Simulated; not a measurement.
**17O NMR of the central transition in SiO2**

Cell: an entry of the Crystallography Open Database (COD; perhaps a calculated or model structure), ions relaxed with PBE at fixed cell.

Space group Ima2 (No. 46); a = 10.2170, b = 7.9579, c = 4.9565 Å.

| site | Wyckoff | site symmetry | x | y | z |
| --- | --- | --- | --- | --- | --- |
| Si | 8c | 1 | 0.8972 | 0.3580 | 0.5002 |
| O5 | 8c | 1 | 0.9194 | 0.1911 | 0.3153 |
| O9 | 4b | m.. | 0.7500 | 0.4317 | 0.4544 |
| O11 | 4a | ..2 | 0.5000 | 0.0000 | 0.9093 |

One atom of each set is listed; the run and its k-mesh use a cell of 12 atoms with edges of 6.93, 6.93, 6.93 Å.

Computed with an electronic-structure code: DFT, PBE, plane waves and PAW (field gradients read without the response of the frozen cores, which leaves them typically 4 to 6 % off), scalar-relativistic, 420 eV cutoff, Γ-centred 5×5×5 k-points, Fermi–Dirac smearing 0.02 eV.

17O has I = 5/2 and Q = -25.58 mb (Pyykkö 2018); at 14.1 T its Larmor frequency is ν₀ = 81.4 MHz. Only the quadrupole interaction is simulated: positions count from each site's isotropic chemical shift, and J coupling is left out, as are shift anisotropy and dipolar coupling, which fast spinning averages.

Q: What does the 17O spectrum (fast magic-angle spinning) show for each site?

A: 

```
site                 first shell  C_Q (MHz)     η  P_Q (MHz)  δ_QIS (ppm)  breadth (kHz)
  O5  2 Si at 1.63 Å, angle 136°      -5.65  0.32       5.75        -29.9           5.60
  O9  2 Si at 1.63 Å, angle 135°      -5.50  0.35       5.61        -28.5           5.35
 O11  2 Si at 1.61 Å, angle 147°      -6.07  0.17       6.10        -33.7           6.16
```

δ_QIS = −(ν_Q²/30ν₀²)[I(I+1) − 3/4](1 + η²/3) × 10⁶ ppm with ν_Q = 3|C_Q|/[2I(2I−1)]; it falls as 1/B₀² in ppm, and the breadth as 1/B₀ in kHz.

At O5, O9 and O11 V_zz runs parallel to the line that joins its two neighbours (within 1°) in each case.

Time and hardware: the run behind this (12 atoms in its input) took 18 s of wall time on one thread of AMD EPYC 9R45 (Zen 5), with a peak memory of 0.6 GiB. Launch command: `dft run input.yaml --threads 1 --pin off --max-ram 3072MiB --backend cpu --events-out ev --progress --plain --runs-dir out`. The host was shared with other jobs. The program was a development build.
